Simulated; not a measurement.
# TiZn3 (Pm-3m): a series of runs

One crystal, TiZn3, is run at these levels: PBE; tasks: relaxation of cell and atoms.

Program: an electronic-structure code. These are calculated values, not measurements. Logs are shortened: lines on timing, memory, paths and dates and some standing lists are left out, and cuts for length are marked.

## 1. Starting point

It takes space group Pm-3m (No. 221, cubic). The conventional cell has a = 3.881 Å, b = 3.881 Å, c = 3.881 Å, α = 90.00°, β = 90.00°, γ = 90.00°. Zn (site symmetry 4/mmm) has 8 Zn at 2.74 Å and 4 Ti at 2.74 Å as nearest neighbours. Around Ti (site symmetry m-3m) lie 12 Zn at 2.74 Å.

The cell comes from a database or a generator and needn't be the stable form of this composition.

## 2. Relaxation of cell and atoms, PBE

input.yaml reads:

```yaml
crystal:
  lattice:
    - [3.88083322, 0.0, 0.0]
    - [0.0, 3.88083322, 0.0]
    - [0.0, 0.0, 3.88083322]
  atoms:
    - { symbol: Zn, position: [0.5, 0.0, 0.5] }
    - { symbol: Zn, position: [0.5, 0.5, 0.0] }
    - { symbol: Zn, position: [0.0, 0.5, 0.5] }
    - { symbol: Ti, position: [0.0, 0.0, 0.0] }
hamiltonian:
  xc: pbe
  pseudopotentials: { kind: paw }
kpoints:
  mp_grid: { grid: [5, 5, 5] }
scf:
  occupations: { method: fermi_dirac, width: 0.05 }
output:
  forces: true
  stress: true
  eigenvalues: true
relax:
  f_tol: 0.01
  max_steps: 40
  cell: { stress_tol: 0.05 }
```

Potentials or basis: built-in PAW.

The run is started by

```
$ dft run input.yaml --threads 2 --pin off --max-ram 5632MiB --backend cpu --events-out ev --progress --plain --runs-dir out
```

What it wrote:

```text
Warning: RAYON_NUM_THREADS=2 ignored (pool sized by the plan → 2); use --threads N
Engine: dft, aarch64-unknown-linux-gnu
Pseudopotentials: kind: paw
Pseudopotential: Zn, paw, valence charge 12, recommended cutoff 420 eV (normal), Zn.paw
Pseudopotential: Ti, paw, valence charge 12, recommended cutoff 420 eV (normal), Ti.paw
Functional definition: PBE
  parameter kappa = 0.804
  parameter beta = 0.06672455060314922
  exchange = pbe_x(kappa = kappa, mu = beta*pi^2/3)
  correlation = pbe_c(beta = beta)
Crystal: 4 atoms, lattice volume = 58.449 Å³
Basis set: ecut = 420 eV, 1189 PW (Γ), exchange–correlation on 54×54×54 points (8 copies of the dense FFT grid, shifted against one another)
Bands: 29, of which v1, the nominal top of the filled ones, is band 24 counted from 1 (23 counted from 0)
Symmetry: 48 space group operations
Space group: Pm-3m (ITA 221), of the structure as read, at distance tolerance 3.9e-5 Å
k-points: 10 of 125
Non-local potential: Zn, projectors of the file, l = 0: 2, l = 1: 2, l = 2: 3, l = 3: 1
Non-local potential: Ti, projectors of the file, l = 0: 3, l = 1: 2, l = 2: 3, l = 3: 1
PAW form: soft (Blöchl's): semilocal exchange-correlation on the pseudo side does not see the compensation charge
PAW one-centre angular grid: Zn, 590 points (default); XC on 64 Gauss nodes
PAW one-centre angular grid: Ti, 590 points (default); XC on 64 Gauss nodes
Initial density: superposition of atomic densities (neutral atoms: chi_scale 0, normalization atom), corrected by the library's trained network
Initial wavefunctions: pseudopotential atomic-orbital guess
Functional: x = pbe(κ = 0.804, μ = 0.2195149727645171), c = pbe(β = 0.06672455060314922)
SCF iter   1: F=—  HF=-12457.510615 eV  |F-HF|=—  |Δ(HF+E_count)|=         —  Δρ=7.05e-3  dr2=6.25e-2  ethr=1.77e-3  ⟨swp⟩=6.1  Hψ=1301  notcnv=0
preconditioner: auto → Resta (q_TF=auto, 2.640 Å⁻¹)  ε∞=8.7  [insulator: Δε(μ)=0.186 eV  Ē_g=11.873 eV  σ=0.050 eV  W_gap=0.56  n_scr=18 (ndim 8)  ℏωp=32.9 eV  f_vac=0.000  D(μ)=4.38/eV (n_scr^D=56)  ε∞_Penn≈8.7]
SCF iter   2: F=—  HF=-12457.502823 eV  |F-HF|=—  |Δ(HF+E_count)|=   7.79e-3  Δρ=3.20e-3  dr2=1.44e-2  ethr=1.30e-4  ⟨swp⟩=2.0  Hψ=412  notcnv=0
SCF iter   3: F=—  HF=-12457.500509 eV  |F-HF|=—  |Δ(HF+E_count)|=   2.31e-3  Δρ=9.54e-4  dr2=4.16e-4  ethr=3.00e-5  ⟨swp⟩=2.1  Hψ=459  notcnv=0
SCF iter   4: F=—  HF=-12457.500366 eV  |F-HF|=—  |Δ(HF+E_count)|=   1.43e-4  Δρ=4.26e-4  dr2=9.51e-5  ethr=8.66e-7  ⟨swp⟩=2.0  Hψ=484  notcnv=0
SCF iter   5: F=—  HF=-12457.500318 eV  |F-HF|=—  |Δ(HF+E_count)|=   4.79e-5  Δρ=1.59e-4  dr2=1.72e-5  ethr=1.98e-7  ⟨swp⟩=2.0  Hψ=468  notcnv=0
SCF iter   6: F=—  HF=-12457.500313 eV  |F-HF|=—  |Δ(HF+E_count)|=   4.53e-6  Δρ=2.78e-5  dr2=6.51e-7  ethr=3.59e-8  ⟨swp⟩=2.1  Hψ=492  notcnv=0
SCF iter   7: F=-12457.500313 eV  HF=-12457.500313 eV  |F-HF|=3.55e-9  |Δ(HF+E_count)|=   9.88e-8  Δρ=4.81e-6  dr2=1.51e-8  ethr=2.08e-10  ⟨swp⟩=6.4  Hψ=1336  notcnv=0
SCF 1 converged in 7 iterations: F = -12457.500313 eV  dr2 = 1.51e-8
relax step   1: F+E_penalty+E_count = -12457.50031314 eV  Δ(F+E_penalty+E_count) = +0.000e0 eV  max|allowed force component| = 2.965e-29 eV/Å  Δτ_max = 0.0000 Å  P = +3.408 GPa  Ω = 58.449 Å³  (7 SCF iters, dr2 threshold 1.00e-7 eV, accepted)
[... 14 lines left out ...]
relax step   2: F+E_penalty+E_count = -12457.51879307 eV  Δ(F+E_penalty+E_count) = -1.848e-2 eV  max|allowed force component| = 6.179e-29 eV/Å  Δτ_max = 0.0000 Å  P = +0.060 GPa  Ω = 60.298 Å³  energy of the carried Pulay correction = -9.785e-4 eV  (7 SCF iters, dr2 threshold 4.00e-7 eV, accepted)
[... 11 lines left out ...]
relax step   3: F+E_penalty+E_count = -12457.51878201 eV  Δ(F+E_penalty+E_count) = +1.106e-5 eV  max|allowed force component| = 3.221e-30 eV/Å  Δτ_max = 0.0000 Å  P = +0.003 GPa  Ω = 60.332 Å³  energy of the carried Pulay correction = -9.963e-4 eV  (6 SCF iters, dr2 threshold 9.01e-9 eV, accepted)
[... 10 lines left out ...]
relax step   4: F+E_penalty+E_count = -12457.51983664 eV  Δ(F+E_penalty+E_count) = -1.055e-3 eV  max|allowed force component| = 6.968e-30 eV/Å  Δτ_max = 0.0000 Å  P = +0.016 GPa  Ω = 60.332 Å³  stress off target by 1.64e-2 GPa  SCF on the basis re-selected at this cell (its energy is not comparable with the rows above)  (6 SCF iters)
basis re-selected at this cell: Δ(F+E_penalty+E_count) = -1.055e-3 eV, ΔP = +0.013 GPa vs the last step (what re-selecting the basis moved, of the pressure what is left beyond the Pulay correction that the steps carried, after the strain that the cell walked since its last selection, with what the two solves' SCF thresholds leave and, on support functions, any second-order correction that the steps lacked; it is no measure of the basis error at this ecutwfc). This SCF's stress stands 1.64e-2 GPa from its target on what of the cell is left free (relax.cell.stress_tol is 5.00e-2 GPa) and its largest allowed force component is 6.97e-30 eV/Å (relax.f_tol is 1.00e-2 eV/Å): within both
SCF converged after 6 iterations
Free energy (F): -12457.519837 eV
Harris-Foulkes:  -12457.519837 eV  (|F-HF|=5.15e-10)
Internal energy: -12457.485170 eV  (E = F + TS)
E sigma→0 (E₀):  -12457.502503 eV
Entropy (-TS):   -0.034666 eV (-8.667 meV/atom)
Fermi energy:    11.818919 eV
--- Per-component energies (eV) ---
  E_band       = 20.826519
  E_kinetic    = 666.252343
  E_local      = -5302.691706  (includes V_loc(G=0)·N_el)
  E_nonlocal   = 1835.940109
  E_hartree    = 2220.820451
  E_xc         = -512.418940
  E_vxc        = -282.140198  (∫ρ·V_xc dr)
  E_paw        = -6517.486679  (= ΣΔE_a)
  E_vpaw       = -1338.174109  (= ΣTr[D̂ρ^β])
  E_aug_tail   = -0.000952  (compensation charges beyond the density's cutoff)
  E_ewald      = -4847.899796
  E_smearing   = -0.034666  (= −TS)
  E_closure    = -0.000000  (closes the sum)
  Σ components = -12457.519837   (vs F -12457.519837, Δ=0.00e0)
--- Forces (eV/Å), atoms counted from 1 ---
  atom   1  Zn     0.00000000     0.00000000     0.00000000
  atom   2  Zn     0.00000000     0.00000000     0.00000000
  atom   3  Zn     0.00000000    -0.00000000     0.00000000
  atom   4  Ti    -0.00000000    -0.00000000    -0.00000000
  max |Σ_I F_I| component: 1.10e-29 eV/Å
--- Stress (GPa, compression-positive) ---
        0.016426       0.000000       0.000000
        0.000000       0.016426       0.000000
        0.000000       0.000000       0.016426
  P = ⅓ Tr σ = 0.0164 GPa (0.164 kbar)
--- Band table (eV; the first three rows and the last of 10) ---
  k-point 0: bands = ["-44.9282", "-21.1977", "-21.1977", "-21.1977", "2.5872", "4.2110", "4.3612", "4.3612", "4.3612", "4.4072", "4.4072", "5.0397", "5.0397", "5.0397", "5.3056", "5.3056", "5.5023", "5.5738", "5.5738", "5.5738", "11.0860", "11.0860", "12.0632", "12.0632", "12.0632", "13.3212", "13.3212", "13.3212", "17.1830"]
[... 3 lines left out ...]
--- Relaxed structure (3 steps of the walk, 3 accepted, 1 SCFs on fresh bases) ---
  F+E_penalty+E_count = -12457.51983664 eV   max|allowed force component| = 6.968e-30 eV/Å   (the final SCF, on the basis selected at the relaxed cell)
  cell:  # Å, volume = 60.3324 Å³
    - [3.922084339208172, 2.8888949165808538e-34, 1.283953296258157e-34]
    - [2.8888949165808538e-34, 3.922084339208172, 0.0]
    - [1.283953296258157e-34, 0.0, 3.922084339208172]
  atoms:
    - { symbol: Zn, position: [0.5, 3.2309057611893846e-36, 0.5] }
    - { symbol: Zn, position: [0.5, 0.5, -3.2309057611831196e-37] }
    - { symbol: Zn, position: [4.523268065787087e-37, 0.5, 0.5] }
    - { symbol: Ti, position: [1.2600532468713495e-35, -9.046536131450814e-37, -1.0985079588176925e-36] }
```

Wall time 3.2 s (2 threads of Arm Neoverse V2, shared host); peak memory 0.33 GiB.

What came out:

```
Free energy                            : -12457.5198 eV
Relaxed volume                         : 15.08 Å³/atom
Relaxed cell                           : a = 3.922 Å, b = 3.922 Å, c = 3.922 Å, α = 90.00°, β = 90.00°, γ = 90.00°
Space group after relaxing (to 0.05 Å) : Pm-3m (No. 221)
Energy gained by relaxing              : 4.9 meV/atom
Ionic steps                            : 4
Pressure after relaxing                : 0.0 GPa
Band gap on the k mesh                 : none (metal or under the smearing width)
```

Step by step:
```
step  energy change (eV)  largest force (eV/Å)  volume (Å³)
   1              0.0000                0.0000        58.45
   2             -0.0185                0.0000        60.30
   3             -0.0185                0.0000        60.33
   4             -0.0195                0.0000        60.33
```

Final structure:
```yaml
crystal:
  lattice:
    - [3.92208, 0.00000, 0.00000]
    - [0.00000, 3.92208, 0.00000]
    - [0.00000, 0.00000, 3.92208]
  atoms:
    - { symbol: Zn, position: [0.50000, 0.00000, 0.50000] }
    - { symbol: Zn, position: [0.50000, 0.50000, 0.00000] }
    - { symbol: Zn, position: [0.00000, 0.50000, 0.50000] }
    - { symbol: Ti, position: [0.00000, 0.00000, 0.00000] }
```

Levels at points of the mesh, in eV from the Fermi level:
```csv
k point,band 21,band 22,band 23,band 24,band 25,band 26,band 27,band 28
"(0.00, 0.00, 0.00)",-0.73,-0.73,0.24,0.24,0.24,1.50,1.50,1.50
```

Caveat: the plane-wave basis is chosen anew once the cell has moved, so the energies of steps on either side of that aren't comparable.

## 3. Relaxation of cell and atoms, PBE

input.yaml is that of step 2.

Potentials or basis: built-in PAW.

The run is started by

```
$ dft run input.yaml --threads 2 --pin off --max-ram 5632MiB --backend cpu --events-out ev --progress --plain --runs-dir out
```

Run time: 3.2 s. Hardware: 2 threads of Arm Neoverse V2, shared host; peak memory 0.33 GiB.

Results (log left out):

- Free energy: -12457.5198 eV
- Relaxed volume: 15.08 Å³/atom
- Relaxed cell: a = 3.922 Å, b = 3.922 Å, c = 3.922 Å, α = 90.00°, β = 90.00°, γ = 90.00°
- Space group after relaxing (to 0.05 Å): Pm-3m (No. 221)
- Energy gained by relaxing: 4.9 meV/atom
- Ionic steps: 4
- Pressure after relaxing: 0.0 GPa
- Band gap on the k mesh: none (metal or under the smearing width)

The path:
```tsv
step	energy change (eV)	largest force (eV/Å)	volume (Å³)
1	0.0000	0.0000	58.45
2	-0.0185	0.0000	60.30
3	-0.0185	0.0000	60.33
4	-0.0195	0.0000	60.33
```

Final structure:
```
Zn Ti
1.0
     3.92208    0.00000    0.00000
     0.00000    3.92208    0.00000
     0.00000    0.00000    3.92208
Zn Ti
3 1
Direct
  0.50000 0.00000 0.50000
  0.50000 0.50000 0.00000
  0.00000 0.50000 0.50000
  0.00000 0.00000 0.00000
```

Levels at points of the mesh, in eV from the Fermi level:
```csv
k point,band 22,band 23,band 24,band 25,band 26,band 27
"(0.00, 0.00, 0.00)",-0.73,0.24,0.24,0.24,1.50,1.50
```

Caveat: the plane-wave basis is chosen anew once the cell has moved, so the energies of steps on either side of that aren't comparable.

## 4. Relaxation of cell and atoms, PBE, target pressure 2 GPa, at which the enthalpy is minimised

input.yaml: that of step 3 with these lines changed.

```diff
@@ -24,2 +24,2 @@
   max_steps: 40
-  cell: { stress_tol: 0.05 }
+  cell: { stress_tol: 0.05, p_target: 2.0 }
```

The run is started by

```
$ dft run input.yaml --threads 2 --pin off --max-ram 5632MiB --backend cpu --events-out ev --progress --plain --runs-dir out
```

Run time: 2.4 s. Hardware: 2 threads of Arm Neoverse V2, shared host; peak memory 0.33 GiB.

The run converged. Its results:

```
Free energy                                            : -12457.5129 eV
Relaxed volume                                         : 14.80 Å³/atom
Relaxed cell                                           : a = 3.898 Å, b = 3.898 Å, c = 3.898 Å, α = 90.00°, β = 90.00°, γ = 90.00°
Space group after relaxing (to 0.05 Å)                 : Pm-3m (No. 221)
Energy change on relaxing (the enthalpy is what falls) : -3.2 meV/atom
Ionic steps                                            : 3
Pressure after relaxing                                : 2.0 GPa
Band gap on the k mesh                                 : none (metal or under the smearing width)
```

The path:
```csv
step,energy change (eV),largest force (eV/Å),volume (Å³)
1,0.0000,0.0000,58.45
2,-0.0123,0.0000,59.21
3,-0.0126,0.0000,59.21
```

Final structure:
```
CELL_PARAMETERS angstrom
3.89757 0.00000 0.00000
0.00000 3.89757 0.00000
0.00000 0.00000 3.89757
ATOMIC_POSITIONS crystal
Zn 0.50000 0.00000 0.50000
Zn 0.50000 0.50000 0.00000
Zn 0.00000 0.50000 0.50000
Ti 0.00000 0.00000 0.00000
```

Levels at points of the mesh, in eV from the Fermi level:
| k point | band 20 | band 21 | band 22 | band 23 | band 24 | band 25 | band 26 | band 27 | band 28 | band 29 |
| --- | --- | --- | --- | --- | --- | --- | --- | --- | --- | --- |
| (0.00, 0.00, 0.00) | -6.25 | -0.72 | -0.72 | 0.24 | 0.24 | 0.24 | 1.55 | 1.55 | 1.55 | 5.52 |

Caveat: the plane-wave basis is chosen anew once the cell has moved, so the energies of steps on either side of that aren't comparable.

## 5. Relaxation of cell and atoms, PBE, target pressure 5 GPa, at which the enthalpy is minimised

input.yaml: that of step 4 with these lines changed.

```diff
@@ -21,2 +21,6 @@
   eigenvalues: true
+  write_density: true
+  write_potential: true
+  elf: true
+  volumetric_format: npy
 relax:
@@ -24,2 +28,2 @@
   max_steps: 40
-  cell: { stress_tol: 0.05, p_target: 2.0 }
+  cell: { stress_tol: 0.05, p_target: 5.0 }
```

The run is started by

```
$ dft run input.yaml --threads 2 --pin off --max-ram 5632MiB --backend cpu --events-out ev --progress --plain --runs-dir out
```

It took 3.4 s on 2 threads of Arm Neoverse V2, shared host; peak memory 0.33 GiB.

It converged, with:

```
Free energy                                            : -12457.4799 eV
Relaxed volume                                         : 14.42 Å³/atom
Relaxed cell                                           : a = 3.864 Å, b = 3.864 Å, c = 3.864 Å, α = 90.00°, β = 90.00°, γ = 90.00°
Space group after relaxing (to 0.05 Å)                 : Pm-3m (No. 221)
Energy change on relaxing (the enthalpy is what falls) : +5.1 meV/atom
Ionic steps                                            : 4
Pressure after relaxing                                : 5.0 GPa
Band gap on the k mesh                                 : none (metal or under the smearing width)
```

The path:
```csv
step,energy change (eV),largest force (eV/Å),volume (Å³)
1,0.0000,0.0000,58.45
2,0.0222,0.0000,57.60
3,0.0199,0.0000,57.67
4,0.0204,0.0000,57.67
```

Final structure:
```
Zn Ti
1.0
     3.86356    0.00000    0.00000
     0.00000    3.86356    0.00000
     0.00000    0.00000    3.86356
Zn Ti
3 1
Direct
  0.50000 0.00000 0.50000
  0.50000 0.50000 0.00000
  0.00000 0.50000 0.50000
  0.00000 0.00000 0.00000
```

Levels at points of the mesh, in eV from the Fermi level:
```csv
k point,band 21,band 22,band 23,band 24,band 25,band 26,band 27,band 28
"(0.00, 0.00, 0.00)",-0.70,-0.70,0.24,0.24,0.24,1.61,1.61,1.61
```

Caveat: the plane-wave basis is chosen anew once the cell has moved, so the energies of steps on either side of that aren't comparable.

## 6. The runs side by side

| cell | target pressure (GPa) | gap on the mesh (eV) | pressure (GPa) |
| --- | --- | --- | --- |
| relaxed | - | none | 0.0 |
| relaxed to 2 GPa | 2 | none | 2.0 |
| relaxed to 5 GPa | 5 | none | 5.0 |

Alike in all rows: task relaxation of cell and atoms; level PBE; potentials or basis built-in PAW; no spin polarisation; k mesh 5 × 5 × 5; cutoff (eV) 420; smearing fermi-dirac 0.05 eV.

Caveats: the plane-wave basis is chosen anew once the cell has moved, so the energies of steps on either side of that aren't comparable.

Total energies depend on the potentials used, so only differences within one code and one set of settings carry meaning.
